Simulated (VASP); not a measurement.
# AlPt: relaxation of cell and atoms with BEEF-vdW

AlPt:

```
CELL_PARAMETERS angstrom
3.09155 0.00000 0.00000
0.00000 3.09155 0.00000
0.00000 0.00000 3.09155
ATOMIC_POSITIONS crystal
Pt 0.50000 0.50000 0.50000
Al 0.00000 0.00000 0.00000
```

Measurements of this composition are mostly on another form, of space group No. 198.

```yaml
Program: VASP 6.6.1
Task: relaxation of cell and atoms
Functional: BEEF-vdW
Potentials_or_basis: VASP PAW PBE potentials, release 64 (Pt, Al)
Cutoff: 600 eV
k_mesh: 9 × 9 × 9
Occupations: gaussian, width 0.01 eV
Spin: no spin polarisation
Optimiser: vasp
Further_INCAR_settings: ALGO = Normal; EDIFF = 1.00e-06; IBRION = 2; EDIFFG = -1.00e-02; NSW = 40; ISIF = 3
```

The relaxed volume is 14.86 Å³/atom and the relaxed cell is a = 3.097 Å, b = 3.097 Å, c = 3.097 Å, α = 90.00°, β = 90.00°, γ = 90.00°. The space group after relaxing (to 0.05 Å) is Pm-3m (No. 221) and the energy gained by relaxing is 0.3 meV/atom. The ionic steps are 3. The pressure after relaxing is 0.0 GPa and the band gap on the k mesh is none (metal or under the smearing width).

Step by step:
| step | energy change (eV) | largest force (eV/Å) | pressure (GPa) | volume (Å³) |
| --- | --- | --- | --- | --- |
| 1 | 0.0000 | 0.0000 | 1.07 | 29.55 |
| 2 | 0.0006 | 0.0000 | -1.43 | 29.97 |
| 3 | -0.0006 | 0.0000 | 0.04 | 29.72 |

Final structure:
```yaml
crystal:
  lattice:
    - [3.09743, 0.00000, 0.00000]
    - [0.00000, 3.09743, 0.00000]
    - [0.00000, 0.00000, 3.09743]
  atoms:
    - { symbol: Pt, position: [0.50000, 0.50000, 0.50000] }
    - { symbol: Al, position: [0.00000, 0.00000, 0.00000] }
```

Levels at points of the mesh, in eV from the Fermi level:
```csv
k point,band 4,band 5,band 6,band 7,band 8,band 9
"(0.00, 0.00, 0.00)",-2.53,-2.53,-2.53,4.01,4.01,4.01
```

Wall time 48 s on 1 thread of Intel(R) Xeon(R) 6975P-C (Granite Rapids) (shared host), peak memory 0.33 GiB.

Caveat: the PAW data sets were made with another functional, which shifts forces and pressure a little. Spin-orbit coupling is left out, which matters for the levels of Pt.
